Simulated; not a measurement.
# TlPH2O4: 17O NMR of the central transition

Cell: an entry of the Crystallography Open Database (COD), ions relaxed with PBE at fixed cell.

Space group P2_1/c (No. 14); a = 6.5160, b = 4.5180, c = 14.3080 Å, β = 91.76°.

| site | Wyckoff | site symmetry | x | y | z |
| --- | --- | --- | --- | --- | --- |
| Tl | 4e | 1 | 0.2650 | 0.0100 | 0.1310 |
| H5 | 4e | 1 | 0.7597 | 0.0232 | 0.1821 |
| H9 | 2d | -1 | 0.5000 | 0.5000 | 0.0000 |
| H11 | 2c | -1 | 0.0000 | 0.5000 | 0.0000 |
| P | 4e | 1 | 0.7587 | 0.4864 | 0.1212 |
| O17 | 4e | 1 | 0.6602 | 0.7302 | 0.1793 |
| O21 | 4e | 1 | 0.6074 | 0.3418 | 0.0484 |
| O25 | 4e | 1 | 0.8336 | 0.2278 | 0.1897 |
| O29 | 4e | 1 | 0.9513 | 0.6097 | 0.0726 |

One atom of each set is listed.

All values are calculated (DFT, PBE, plane waves and PAW, scalar-relativistic, 420 eV cutoff, Γ-centred 3×5×2 k-points, Fermi–Dirac smearing 0.02 eV), not measured.

17O has I = 5/2 and Q = -25.58 mb (Pyykkö 2018); at 9.4 T its Larmor frequency is ν₀ = 54.3 MHz. Only the quadrupole interaction is simulated: positions count from each site's isotropic chemical shift, and shift anisotropy, dipolar and J coupling are left out.

Task: Simulate the second-order pattern (static powder, Gaussian broadening 1 kHz) of site O25 (1 H at 1.05 Å, 1 P at 1.59 Å, angle 117°; also 2 Tl at 2.95–3.12 Å).

Result: The calculation gives C_Q = -6.73 MHz and η = 0.67, so ν_Q = 1.01 MHz and the centre of gravity lies at -106 ppm (-5.75 kHz).

(offset (kHz), height): (-30.17, 0), (-28.14, 12), (-26.12, 35), (-24.10, 37), (-22.07, 39), (-20.05, 41), (-18.03, 44), (-16.00, 47), (-13.98, 51), (-11.96, 55), (-9.93, 62), (-7.91, 73), (-5.89, 98), (-3.87, 85), (-1.84, 77), (0.18, 77), (2.20, 74), (4.23, 100), (6.25, 58), (8.27, 39), (10.30, 35), (12.32, 32), (14.34, 11), (16.37, 0)

At O25 V_zz runs parallel to the line that joins its two neighbours (within 6°).

The relaxation (11 steps) took 3 min of wall time (3 min of CPU time) and 1 GiB at its peak, on 1 thread of Intel Xeon 6975P-C (Granite Rapids) (x86_64; 16 cores open to the job, memory cap 3.0 GiB, no GPU), a shared host with a load of 0.4 a core.
